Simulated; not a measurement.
**Convergence of ZrN**

```
CELL_PARAMETERS angstrom
0.00000 2.28423 2.28423
2.28423 0.00000 2.28423
2.28423 2.28423 0.00000
ATOMIC_POSITIONS crystal
Zr 0.00000 0.00000 0.00000
N 0.50000 0.50000 0.50000
```

Atoms are numbered in the order listed.

The cell is COD entry 4303945, as deposited and not checked against the literature; nothing was relaxed.

Spin polarisation is left out, and whether a magnetic state lies lower isn't shown here.

The calculation used DFT, PBE, all-electron LAPW, scalar-relativistic.

Sampling and basis: a Γ-centred 9×9×9 k mesh, Fermi–Dirac smearing of 0.01 eV, basis error target 0.25 meV/atom, no spin polarisation. One setting is then changed at a time.

```json
{"LAPW cutoff (eV)": "329 (base)", "free energy less the base's (meV/atom)": "0.0", "P (GPa)": "4.48"}
{"LAPW cutoff (eV)": "180", "free energy less the base's (meV/atom)": "?", "P (GPa)": "4.53"}
{"LAPW cutoff (eV)": "220", "free energy less the base's (meV/atom)": "?", "P (GPa)": "4.49"}
{"LAPW cutoff (eV)": "320", "free energy less the base's (meV/atom)": "0.0", "P (GPa)": "4.48"}
{"LAPW cutoff (eV)": "400", "free energy less the base's (meV/atom)": "-0.1", "P (GPa)": "4.48"}
```

Question: What belongs in the row "180", column "free energy less the base's (meV/atom)"?

Answer: 10.2.

Question: Fill in "free energy less the base's (meV/atom)" for the row "220".

Answer: 2.4.

Timing: 5 timed runs behind this (inputs of 2 atoms) took 4.2 to 12 s of wall time each (median 6 s), on one thread (processor not recorded). The program was a development build.
